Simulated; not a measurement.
The cell is COD entry 9008872, as deposited and not checked against the literature; nothing was relaxed.

Input and log of a run on MnSe: DFT, PBE, all-electron LAPW, scalar-relativistic.

```yaml
crystal:
  lattice:
    - [4.1199979806, 0.0, 0.0]
    - [-2.0599989903, 3.5680229147, 0.0]
    - [0.0, 0.0, 6.72]
  atoms:
    - { symbol: Mn, position: [0.3333333333, 0.6666666667, 0.0], spin: 4.0 }
    - { symbol: Mn, position: [0.6666666667, 0.3333333333, 0.5], spin: 4.0 }
    - { symbol: Se, position: [0.3333333333, 0.6666666667, 0.385] }
    - { symbol: Se, position: [0.6666666667, 0.3333333333, 0.885] }
magnetization:
  spin_polarized: true
kpoints:
  mp_grid: { grid: [10, 10, 6] }
  band_path:
    path:
      - [0.0, 0.0, 0.0]
      - [0.5, 0.0, 0.0]
      - [0.3333333333, 0.3333333333, 0.0]
      - [0.0, 0.0, 0.0]
      - [0.0, 0.0, 0.5]
      - [0.5, 0.0, 0.5]
      - [0.3333333333, 0.3333333333, 0.5]
      - [0.0, 0.0, 0.5]
      - [0.5, 0.0, 0.5]
    npoints: 8
scf:
  occupations: { method: fermi_dirac, width: 0.05 }
hamiltonian:
  xc: pbe
  pseudopotentials: { kind: all_electron, lapw: { basis_error: 0.001 } }
output:
  forces: true
  stress: true
  eigenvalues: true
  populations: true
  dos: { projected: true, de: 0.2, e_range: [-14, 8] }
```

What the program printed:

```
Mn: projections on atomic orbitals take those of the free atom 1s2 2s2 2p6 3s2 3p6 3d5 4s2, of charge +0.00 (hamiltonian.pseudopotentials.projection_atoms)
Se: projections on atomic orbitals take those of the free atom 1s2 2s2 2p6 3s2 3p6 3d10 4s2 4p4, of charge +0.00 (hamiltonian.pseudopotentials.projection_atoms)
LAPW: plane waves up to 8.738 Å⁻¹, error target 1.0e-3 eV per atom; small_component_spin mean_spin; Mn in spheres of 1.265 Å, 15 of its electrons in bands, Dirac shells []; Se in spheres of 1.236 Å, 24 of its electrons in bands, Dirac shells []
Engine: dft
Pseudopotentials: kind: all_electron
Pseudopotential: Mn, LAPW, valence charge 15, Koelling and Harmon's equation, gaussian nucleus
Pseudopotential: Se, LAPW, valence charge 24, Koelling and Harmon's equation, gaussian nucleus
Functional definition: PBE
  parameter kappa = 0.804
  parameter beta = 0.06672455060314922
  exchange = pbe_x(kappa = kappa, mu = beta*pi^2/3)
  correlation = pbe_c(beta = beta)
Crystal: 4 atoms, lattice volume = 98.786 Å³
Basis set: ecut = 290.9069097423134 eV, 1099 PW (Γ), exchange–correlation at level 2
Bands: 52, of which v1, the nominal top of the filled ones, is band 39 counted from 1 (38 counted from 0)
Symmetry: 12 space group operations
Space group: P63mc (ITA 186), of the structure as read, at distance tolerance 4.6e-5 Å
Magnetic group: BNS 186.203 (UNI 1433), of the structure as read, at distance tolerance 4.6e-5 Å
k-points: 56 of 600 (time reversal used)
Non-local potential: Mn, projectors of the file, none
Non-local potential: Se, projectors of the file, none
Initial density: superposition of atomic densities (chi_scale 0.1, normalization cell, long waves kept (reshape's long-wave potential 0.00 eV rms))
Starting moments: Σ|m| = 8 μB on 2 of 4 sites
Initial wavefunctions: plane waves of lowest kinetic energy (no species holds an atomic orbital)
Functional: x = pbe(κ = 0.804, μ = 0.2195149727645171), c = pbe(β = 0.06672455060314922)
iter 1 solved again at ethr=1.35e-3 eV; its pass at ethr=1.00e-1 eV (dr2=1.06e0 eV) is discarded
SCF iter   1: F=—  HF=-195309.195117 eV  |F-HF|=—  |Δ(HF+E_count)|=         —  Δρ=2.22e-2 (↑2.14e-2 ↓2.22e-2)  dr2=1.06e0  dr2_m=2.92e-1  M=9.942 μB ∫|m|=9.942 μB  β_m=0.30  ethr=1.35e-3  ⟨swp⟩=2.0  Hψ=36560  notcnv=0
Mixer restart at iter 1: flushing history
preconditioner: auto → Kerker (q_TF=auto, 2.623 Å⁻¹)  [metal: Δε(μ)=0.059 eV  Ē_g=9.174 eV  σ=0.050 eV  W_gap=0.28  n_scr=34 (ndim 8)  ℏωp=19.1 eV  f_vac=0.103  D(μ)=0.75/eV (n_scr^D=2)]
spin=Collinear: Kerker preconditioning applied to the charge; magnetization (m = ρ↑ − ρ↓) channel mixes plain (no charge-response kernel on spin).
SCF iter   2: F=—  HF=-195309.009325 eV  |F-HF|=—  |Δ(HF+E_count)|=   1.86e-1  Δρ=1.69e-2 (↑1.51e-2 ↓1.69e-2)  dr2=7.67e-1  dr2_m=1.39e-1  M=9.944 μB ∫|m|=9.944 μB  β_m=0.58  ethr=1.35e-3  ⟨swp⟩=2.0  Hψ=17808  notcnv=0
SCF iter   3: F=—  HF=-195308.909708 eV  |F-HF|=—  |Δ(HF+E_count)|=   9.96e-2  Δρ=4.42e-3 (↑4.42e-3 ↓4.21e-3)  dr2=1.40e-1  dr2_m=8.21e-4  M=9.892 μB ∫|m|=9.892 μB  β_m=0.48  ethr=9.84e-4  ⟨swp⟩=2.2  Hψ=17835  notcnv=0
SCF iter   4: F=—  HF=-195308.879311 eV  |F-HF|=—  |Δ(HF+E_count)|=         —  Δρ=3.42e-3 (↑2.93e-3 ↓3.42e-3)  dr2=8.96e-2  dr2_m=1.83e-4  M=9.911 μB ∫|m|=9.911 μB  β_m=0.74  ethr=1.80e-4  ⟨swp⟩=2.0  Hψ=17791  notcnv=0
the basis was enlarged: its passes take 1.5 MiB over the memory plan, 2 of 2 planned eigensolver slots
iter 5 solved again at ethr=1.01e-5 eV; its pass at ethr=1.15e-4 eV (dr2=7.86e-3 eV) is discarded
SCF iter   5: F=—  HF=-195308.886190 eV  |F-HF|=—  |Δ(HF+E_count)|=   6.88e-3  Δρ=9.79e-4 (↑8.38e-4 ↓9.79e-4)  dr2=7.85e-3  dr2_m=2.84e-5  M=9.901 μB ∫|m|=9.901 μB  β_m=0.87  ethr=1.01e-5  ⟨swp⟩=2.0  Hψ=29439  notcnv=0
SCF iter   6: F=—  HF=-195308.890529 eV  |F-HF|=—  |Δ(HF+E_count)|=   4.34e-3  Δρ=4.42e-4 (↑4.34e-4 ↓4.42e-4)  dr2=1.53e-3  dr2_m=7.87e-6  M=9.901 μB ∫|m|=9.901 μB  β_m=0.83  ethr=1.01e-5  ⟨swp⟩=2.6  Hψ=17034  notcnv=0
SCF iter   7: F=—  HF=-195308.891077 eV  |F-HF|=—  |Δ(HF+E_count)|=   5.48e-4  Δρ=3.17e-4 (↑3.02e-4 ↓3.17e-4)  dr2=7.05e-4  dr2_m=1.19e-6  M=9.898 μB ∫|m|=9.898 μB  β_m=0.88  ethr=1.97e-6  ⟨swp⟩=2.6  Hψ=16609  notcnv=0
SCF iter   8: F=—  HF=-195308.892285 eV  |F-HF|=—  |Δ(HF+E_count)|=   1.21e-3  Δρ=1.08e-4 (↑1.07e-4 ↓1.08e-4)  dr2=1.01e-4  dr2_m=5.26e-8  M=9.899 μB ∫|m|=9.900 μB  β_m=0.92  ethr=9.03e-7  ⟨swp⟩=3.0  Hψ=17879  notcnv=0
SCF iter   9: F=—  HF=-195308.892406 eV  |F-HF|=—  |Δ(HF+E_count)|=   1.21e-4  Δρ=3.14e-5 (↑2.82e-5 ↓3.14e-5)  dr2=6.45e-6  dr2_m=4.18e-8  M=9.900 μB ∫|m|=9.901 μB  β_m=0.96  ethr=1.29e-7  ⟨swp⟩=3.0  Hψ=17630  notcnv=0
SCF iter  10: F=—  HF=-195308.892416 eV  |F-HF|=—  |Δ(HF+E_count)|=   1.07e-5  Δρ=1.14e-5 (↑9.28e-6 ↓1.14e-5)  dr2=8.26e-7  dr2_m=5.53e-9  M=9.901 μB ∫|m|=9.901 μB  β_m=0.98  ethr=8.27e-9  ⟨swp⟩=3.0  Hψ=17671  notcnv=0
SCF iter  11: F=—  HF=-195308.892417 eV  |F-HF|=—  |Δ(HF+E_count)|=   4.33e-7  Δρ=5.38e-6 (↑5.18e-6 ↓5.38e-6)  dr2=2.18e-7  dr2_m=2.08e-10  M=9.901 μB ∫|m|=9.901 μB  β_m=0.99  ethr=1.06e-9  ⟨swp⟩=3.0  Hψ=16831  notcnv=0
SCF iter  12: F=-195308.892417 eV  HF=-195308.892417 eV  |F-HF|=7.22e-9  |Δ(HF+E_count)|=   1.55e-7  Δρ=2.43e-6 (↑1.70e-6 ↓2.43e-6)  dr2=2.98e-8  dr2_m=2.73e-10  M=9.901 μB ∫|m|=9.901 μB  ethr=2.79e-10  ⟨swp⟩=3.0  Hψ=17512  notcnv=0
SCF 1 converged in 12 iterations: F = -195308.892417 eV  dr2 = 2.98e-8
WARN: an SCF from antiferromagnetic starting moments (-4.25, 4.25, 0.00, 0.00 Bohr magnetons, atom by atom) was not made, by what the run has read of turns of its moments that order reads lower: the deck asks for what bars it, or types moments that do (magnetization.spin_polarized, in the input reference, names some of the keys), or the run goes by scf.lower_state_search: light, the default, which as a rule tries one only behind a close that has lost an order of both signs, or on which an open d or half-filled 4f shell of a PAW file has lost a moment that was set nearer to Hund's than to what is left; or, under a Hubbard U, one that names an f shell that the input leaves bare beside given moments, or a larger moment for a shell of low spin that is given one. standard, with a start from the atoms, tries one behind each close (in a relaxation, ahead of its steps or at their end). To set out from that order, type those moments (crystal.atoms[].spin; where shells were raised to Hund's moment, beside crystal.symmetry.detect: false) under scf.lower_state_search: light. The bands of the close that named these starting moments, or of the one ahead of a search that led to it (under cold or Methfessel-Paxton smearing those of the Gaussian ahead of it) read a cost of -391.16 meV for the turn to them, carried on from a small turn (-391.16 by the pairs of d shells alone)
NSCF: frozen V_eff on 65 k-points
SCF converged after 12 iterations
Magnetization: 9.9006 μB (43.9503 up, 34.0497 down)
Absolute magnetization: 9.9007 μB (∫|ρ↑−ρ↓|)
Spin contamination: 0.0341 ħ² per cell (⟨S²⟩ above its minimum at these occupations)
Per-site moments (μB) at R_I (Å): [(4.386956733241172, 1.2647528125379834), (4.386956733241172, 1.2647528125379834), (0.1218843559562508, 1.2363164468445735), (0.1218843559562508, 1.2363164468445735)]
Free energy (F): -195308.892417 eV
Harris-Foulkes:  -195308.892417 eV  (|F-HF|=7.22e-9)
Internal energy: -195308.882688 eV  (E = F + TS)
E sigma→0 (E₀):  -195308.887553 eV
Entropy (-TS):   -0.009729 eV (-2.432 meV/atom)
Fermi energy:    8.704707 eV
--- Per-component energies (eV) ---
  E_band       = -3910.508485
  E_kinetic    = 199249.840714
  E_xc         = -7643.394829
  E_electrostatic = -386915.328573  (all electrons and nuclei)
  E_smearing   = -0.009729  (= −TS)
  E_closure    = 0.000000  (closes the sum)
  E_atoms      = -195281.816655  (free atoms, spherical and without spin; not in F)
  Σ components = -195308.892417   (vs F -195308.892417, Δ=0.00e0)
  Basis errors (estimates in eV, not in F): energy 5.0e-4 per atom: plane waves 4.6e-4 (2.7e-4 summed), levels above the bands 1.7e-68, relativity 3.6e-8, radial functions 4.7e-5, core shells 1.2e-8; eigenvalues (radial functions only) 1.3e-6; not estimated: angular momenta, meshes, grids; target (lapw.basis_error) 1.0e-3; muffin-tin radii Mn 1.265 Å, Se 1.236 Å
--- Forces (eV/Å), atoms counted from 1 ---
  atom   1  Mn     0.00000000    -0.00000000     0.27222553
  atom   2  Mn     0.00000000     0.00000000     0.27222553
  atom   3  Se    -0.00000000     0.00000000    -0.27223606
  atom   4  Se    -0.00000000     0.00000000    -0.27223606
  max |Σ_I F_I| component: 2.11e-5 eV/Å
--- Stress (GPa, compression-positive) ---
        3.909115       0.000000       0.000000
        0.000000       3.909115      -0.000000
        0.000000      -0.000000       1.346251
  P = ⅓ Tr σ = 3.0548 GPa (30.548 kbar)
--- Band table (eV; the first three rows and the last of 112) ---
  k-point 0 ↑: bands = ["-199.4009", "-199.4009", "-138.8686", "-138.8686", "-138.8686", "-138.8686", "-138.8686", "-138.8686", "-73.4219", "-73.4218", "-42.1799", "-42.1790", "-42.1722", "-42.1722", "-42.1721", "-42.1721", "-39.0905", "-39.0904", "-39.0904", "-39.0902", "-39.0902", "-39.0894", "-39.0865", "-39.0865", "-39.0864", "-39.0864", "-5.3304", "-4.7244", "3.1335", "3.9589", "3.9589", "4.0547", "4.0547", "4.0997", "5.2730", "5.2730", "5.4683", "5.4683", "5.6908", "8.0126", "8.0126", "8.7436", "8.9615", "8.9615", "9.3901", "10.8612", "13.9909", "13.9909", "14.2764", "15.2095", "15.2095", "16.0341"]
  k-point 1 ↑: bands = ["-199.4009", "-199.4009", "-138.8686", "-138.8686", "-138.8686", "-138.8686", "-138.8686", "-138.8686", "-73.4219", "-73.4218", "-42.1799", "-42.1790", "-42.1722", "-42.1722", "-42.1721", "-42.1721", "-39.0904", "-39.0904", "-39.0904", "-39.0902", "-39.0902", "-39.0895", "-39.0865", "-39.0865", "-39.0864", "-39.0864", "-5.2935", "-4.7694", "3.1868", "3.9616", "3.9616", "4.0225", "4.0443", "4.0443", "5.2900", "5.2900", "5.4598", "5.4598", "5.8336", "8.0698", "8.0698", "8.1894", "8.8908", "8.8908", "9.9831", "10.8912", "14.0213", "14.0213", "14.0445", "15.0477", "15.0477", "15.6806"]
  k-point 2 ↑: bands = ["-199.4009", "-199.4009", "-138.8686", "-138.8686", "-138.8686", "-138.8686", "-138.8686", "-138.8686", "-73.4219", "-73.4218", "-42.1797", "-42.1792", "-42.1722", "-42.1722", "-42.1721", "-42.1721", "-39.0904", "-39.0904", "-39.0903", "-39.0903", "-39.0902", "-39.0897", "-39.0865", "-39.0865", "-39.0864", "-39.0864", "-5.1905", "-4.8886", "3.3405", "3.8217", "3.9716", "3.9716", "4.0190", "4.0190", "5.3339", "5.3339", "5.4327", "5.4327", "6.2298", "7.4709", "8.2304", "8.2304", "8.7036", "8.7036", "10.6797", "10.9657", "13.7900", "14.1371", "14.1371", "14.7031", "14.7031", "14.8865"]
  k-point 55 ↓: bands = ["-199.3860", "-199.3860", "-138.8531", "-138.8531", "-138.8531", "-138.8531", "-138.8508", "-138.8508", "-68.7480", "-68.7480", "-39.0736", "-39.0736", "-39.0722", "-39.0722", "-39.0686", "-39.0686", "-39.0648", "-39.0648", "-39.0646", "-39.0646", "-37.5885", "-37.5885", "-37.5858", "-37.5858", "-37.5795", "-37.5795", "-4.3708", "-4.3708", "4.0235", "4.0235", "4.7666", "4.7666", "5.8624", "5.8624", "8.9430", "8.9430", "9.4704", "9.4704", "9.7059", "9.7059", "9.8544", "9.8544", "10.3258", "10.3258", "13.6520", "13.6520", "14.9476", "14.9476", "15.9556", "15.9556", "17.4235", "17.4235"]
--- Löwdin populations: 4 sites ---
  site symbol       q [e]    m [muB]
     0     Mn     23.9721     4.5990
     1     Mn     23.9721     4.5990
     2     Se     34.8791     0.2610
     3     Se     34.8791     0.2610
  spilling = 0.002521 (of n_electrons = 118.000000)
```

Runs of this kind can end on a higher state of the open shell or of the magnetic order, so this needn't be the ground state of the method.

The run behind this (4 atoms in its input) needed 2.8 min (wall time) on one thread (processor not recorded). The program was a development build.
